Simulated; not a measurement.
Born–Oppenheimer molecular dynamics of a 18-atom AlP cell at 24.21 Å³/atom, computed with an electronic-structure code: Langevin thermostat at 300 K, 100 steps of 3.0 fs, friction 0.015 1/fs. The run is short and the cell small, so it isn't an equilibrium average.

```yaml
crystal:
  lattice:
    - [7.475021, 0.053446, -0.135744]
    - [0.053446, 7.651017, -0.100771]
    - [-0.135744, -0.100771, 7.625062]
  atoms:
    - { symbol: Al, position: [0.4753121737, 0.9344010304, 0.5631206445] }
    - { symbol: Al, position: [0.612256796, 0.4958374419, 0.5771632278] }
    - { symbol: Al, position: [0.9991743493, 0.7119870496, 0.3502574213] }
    - { symbol: Al, position: [0.1163169665, 0.2606931169, 0.3546675288] }
    - { symbol: Al, position: [0.9797639386, 0.2054168194, 0.8047247034] }
    - { symbol: Al, position: [0.0846496658, 0.603365171, 0.8573109004] }
    - { symbol: Al, position: [0.4034234414, 0.1642965944, 0.1348533228] }
    - { symbol: Al, position: [0.490246607, 0.5515964565, 0.0970792462] }
    - { symbol: Al, position: [0.6287774779, 0.9144877161, 0.0237794206] }
    - { symbol: P, position: [0.90113009, 0.408665919, 0.6104289013] }
    - { symbol: P, position: [0.4880667402, 0.6917693664, 0.8113337997] }
    - { symbol: P, position: [0.119896729, 0.3419099579, 0.0589329937] }
    - { symbol: P, position: [0.1061974848, 0.8937154704, 0.8273895139] }
    - { symbol: P, position: [0.9250136216, 0.7702927746, 0.0335922625] }
    - { symbol: P, position: [0.2672705153, 0.8872176967, 0.0972263443] }
    - { symbol: P, position: [0.6395130108, 0.7246884047, 0.3660701589] }
    - { symbol: P, position: [0.1519418375, 0.9411917782, 0.5302467699] }
    - { symbol: P, position: [0.4348211093, 0.2378923477, 0.4624959337] }
  symmetry: { detect: false }
basis:
  ecutwfc: 420
  xc_grid: 1
kpoints:
  mp_grid: { grid: [1, 1, 1], shift: [0.0, 0.0, 0.0] }
hamiltonian:
  xc: pbe
scf:
  occupations: { method: fermi_dirac, width: 0.05 }
  lower_state_search: "off"
  convergence: { dr2_threshold: 1.0e-05 }
output:
  forces: true
  stress: true
md:
  timestep: 3.0
  n_steps: 100
  ensemble: nvt_langevin
  friction: 0.015
  temperature: 300.0
  initial_velocities: maxwell_boltzmann
  seed: 33694
```

```bash
dft run input.yaml --threads 2 --pin off --max-ram 5120MiB --backend cpu --events-out ev --progress --plain --runs-dir out
```

The calculation used an electronic-structure code, DFT PBE, scalar-relativistic, plane waves, PAW.

6 frames, positions in Å (not wrapped into the cell) and forces in eV/Å:

```xyz
18
Lattice="7.475 0.053 -0.136 0.053 7.651 -0.101 -0.136 -0.101 7.625" Properties=species:S:1:pos:R:3:forces:R:3 pbc="T T T" time_fs=0.0 temperature_K=283 free_energy_over_first_frame_eV=0.000
Al    3.526    7.118    4.135   -0.080   -0.300   -0.290
Al    4.525    3.768    4.268   -1.210    0.570   -0.500
Al    7.459    5.466    2.463   -0.900    1.040   -0.370
Al    0.835    1.965    2.662    0.070   -0.880    1.190
Al    7.225    1.543    5.982    0.100   -1.340    1.450
Al    0.549    4.534    6.465    1.000   -2.380   -0.780
Al    3.006    1.265    0.957    0.300    0.660    0.320
Al    3.681    4.237    0.618    0.290    0.380    0.010
Al    4.746    7.028    0.004    0.090   -0.490   -0.330
P     6.675    3.113    4.491    1.860    0.410    0.040
P     3.575    5.237    6.051    0.090   -0.100    0.070
P     0.907    2.616    0.399    0.100    0.210   -0.570
P     0.729    6.760    6.204   -0.180    1.960    0.460
P     6.951    5.940    0.053   -0.500    1.710    1.970
P     2.032    6.793    0.616   -1.010   -0.940   -0.650
P     4.769    5.542    2.631    0.630   -0.220   -0.510
P     1.114    7.156    3.928   -0.930   -0.700   -0.800
P     3.200    1.797    3.444    0.280    0.420   -0.710
18
Lattice="7.475 0.053 -0.136 0.053 7.651 -0.101 -0.136 -0.101 7.625" Properties=species:S:1:pos:R:3:forces:R:3 pbc="T T T" time_fs=60.0 temperature_K=502 free_energy_over_first_frame_eV=-1.552
Al    3.379    7.080    3.989    0.200    0.170    0.020
Al    4.622    3.960    4.174    0.380   -0.910    0.620
Al    7.048    5.739    2.597   -0.470   -0.930   -0.940
Al    0.924    1.423    2.718    0.140    0.780   -0.010
Al    7.071    1.458    6.329   -0.510   -0.500   -0.140
Al    0.684    4.323    6.386    0.050   -0.830    0.430
Al    3.176    1.404    0.990    0.150    0.060   -0.420
Al    3.757    4.507    0.628   -0.360   -0.390   -0.760
Al    4.936    7.251   -0.201    0.400    0.400   -0.410
P     6.912    3.178    4.571   -0.240   -0.400    0.020
P     3.804    5.384    6.024   -0.170    0.230    0.020
P     1.062    2.615    0.403   -0.230   -0.010    0.220
P     0.679    6.630    6.329    0.830    2.470   -2.430
P     7.203    6.163    0.191   -1.740   -1.100    1.970
P     1.828    6.641    0.594    0.980    0.620    0.740
P     4.752    5.570    2.515   -0.200    0.460    0.040
P     0.934    6.980    3.829    0.640    0.100    1.020
P     3.254    1.823    3.365    0.150   -0.240    0.010
18
Lattice="7.475 0.053 -0.136 0.053 7.651 -0.101 -0.136 -0.101 7.625" Properties=species:S:1:pos:R:3:forces:R:3 pbc="T T T" time_fs=120.0 temperature_K=340 free_energy_over_first_frame_eV=-2.235
Al    3.419    7.015    3.952   -0.360   -0.100   -0.380
Al    4.674    3.846    4.360    0.350    0.040   -0.230
Al    6.717    5.719    2.587    0.900    0.330    0.210
Al    1.140    1.481    2.874   -0.710   -0.060   -0.200
Al    6.828    1.506    6.532    0.580    0.250    0.050
Al    0.597    4.287    6.650   -0.180   -0.290   -0.180
Al    3.444    1.615    0.806   -0.280    0.230    0.350
Al    3.597    4.442    0.230   -0.140    0.310    0.760
Al    5.300    7.449   -0.432   -0.300   -0.480    0.160
P     6.960    3.000    4.681   -0.510    0.420    0.330
P     3.869    5.696    5.936    0.590   -0.520   -0.380
P     0.979    2.571    0.646   -0.390    0.260   -0.450
P     0.532    6.834    6.194    0.660   -0.480   -0.430
P     7.320    6.095    0.334    0.130    0.600    0.740
P     1.877    6.986    0.482   -0.590   -0.500    0.070
P     4.530    5.403    2.480   -0.740   -0.450   -0.260
P     0.855    6.881    3.904    0.400    0.120   -0.090
P     3.378    1.700    3.436    0.580    0.320   -0.080
18
Lattice="7.475 0.053 -0.136 0.053 7.651 -0.101 -0.136 -0.101 7.625" Properties=species:S:1:pos:R:3:forces:R:3 pbc="T T T" time_fs=180.0 temperature_K=287 free_energy_over_first_frame_eV=-2.269
Al    3.336    7.144    3.824    0.910   -1.510    0.510
Al    4.625    3.771    4.321   -0.120    0.380   -0.380
Al    6.590    5.732    2.729    0.590    0.230    0.610
Al    1.011    1.640    2.926   -0.060    0.340   -0.040
Al    6.959    1.295    6.474   -0.140    0.760    0.360
Al    0.302    4.297    6.780   -0.040    0.140   -0.020
Al    3.442    1.674    0.894   -0.150    0.260    0.000
Al    3.271    4.634    0.282    0.200    0.170   -0.710
Al    5.319    7.389   -0.297   -0.320   -0.250   -0.080
P     6.828    3.127    4.817    0.260   -0.700   -0.250
P     4.166    5.604    5.825   -0.510    0.250    0.570
P     0.726    2.592    0.692    0.320   -0.350   -0.170
P     0.448    6.702    5.969    0.920   -0.690    0.930
P     7.381    6.121    0.616   -0.050    0.410   -0.450
P     1.864    6.843    0.408   -0.520    0.700   -0.440
P     4.358    5.382    2.386    0.000   -0.170    0.550
P     0.952    6.968    3.864   -1.010   -0.790   -0.430
P     3.376    1.734    3.474   -0.270    0.820   -0.570
18
Lattice="7.475 0.053 -0.136 0.053 7.651 -0.101 -0.136 -0.101 7.625" Properties=species:S:1:pos:R:3:forces:R:3 pbc="T T T" time_fs=240.0 temperature_K=321 free_energy_over_first_frame_eV=-2.468
Al    3.409    6.884    3.972    0.460    0.220   -0.460
Al    4.719    3.758    4.183   -0.390   -0.410   -0.070
Al    6.518    5.918    2.849    1.220    0.240   -0.210
Al    0.824    1.792    2.918   -0.060   -0.170    0.050
Al    6.893    1.160    6.511    0.000    0.270   -0.430
Al    0.160    4.243    6.786   -0.280    0.670   -0.160
Al    3.347    1.859    0.815   -0.050   -0.120    0.140
Al    3.199    4.721    0.064   -0.300   -0.120    0.710
Al    5.134    7.413   -0.343    0.110    0.430    0.350
P     6.844    2.875    4.697   -0.140    0.080    0.240
P     4.266    5.537    5.914   -0.230   -0.130   -1.090
P     0.763    2.534    0.528    0.240   -0.440    0.770
P     0.573    6.584    6.011   -0.210    0.010   -0.320
P     7.322    6.335    0.641    0.690   -0.830   -0.370
P     1.849    6.932    0.282   -0.450    0.270    0.370
P     4.458    5.277    2.346   -0.680    0.140   -0.160
P     1.012    6.807    3.795   -0.710    0.230    0.350
P     3.151    1.755    3.308    0.810   -0.340    0.290
18
Lattice="7.475 0.053 -0.136 0.053 7.651 -0.101 -0.136 -0.101 7.625" Properties=species:S:1:pos:R:3:forces:R:3 pbc="T T T" time_fs=300.0 temperature_K=304 free_energy_over_first_frame_eV=-2.538
Al    3.568    6.916    3.792   -0.550    0.090    0.400
Al    4.607    3.641    4.100    0.060    0.140    0.040
Al    6.681    5.921    2.672   -0.020   -0.170    0.370
Al    0.878    1.729    2.812    0.170   -0.240    0.110
Al    6.846    1.154    6.338   -0.230    0.120    0.290
Al   -0.230    4.315    6.716    0.380   -0.970   -0.400
Al    3.344    1.883    0.780   -0.570    0.380    0.390
Al    3.263    4.732    0.173    0.030    0.330   -0.150
Al    4.972    7.643   -0.259    0.610   -0.630   -0.730
P     6.787    2.910    4.630    0.020    0.080    0.110
P     4.182    5.430    5.790   -0.030    0.230    0.280
P     0.764    2.496    0.453   -0.200    0.460    0.250
P     0.547    6.598    6.068    0.680    0.010   -0.300
P     7.359    6.172    0.524    0.260    0.950    0.160
P     1.862    6.982    0.428   -0.530   -0.590   -0.530
P     4.507    5.290    2.326    0.110   -0.210   -0.200
P     0.992    6.850    3.840    0.070    0.180    0.190
P     3.295    1.679    3.316   -0.270   -0.170   -0.280
```

Over the second half the temperature averages 325 K and the pressure (kinetic part included, positive in compression) -3.0 GPa. Mean square displacements at the end: Al 0.41 Å², P 0.19 Å² (from the start of this run, the atoms' common shift taken off).

One k point is coarse for so small a cell, so forces and above all the pressure are rough.

The run took 2.8 min on 2 threads of AMD EPYC (Zen 3) (shared host), peak memory 0.42 GiB.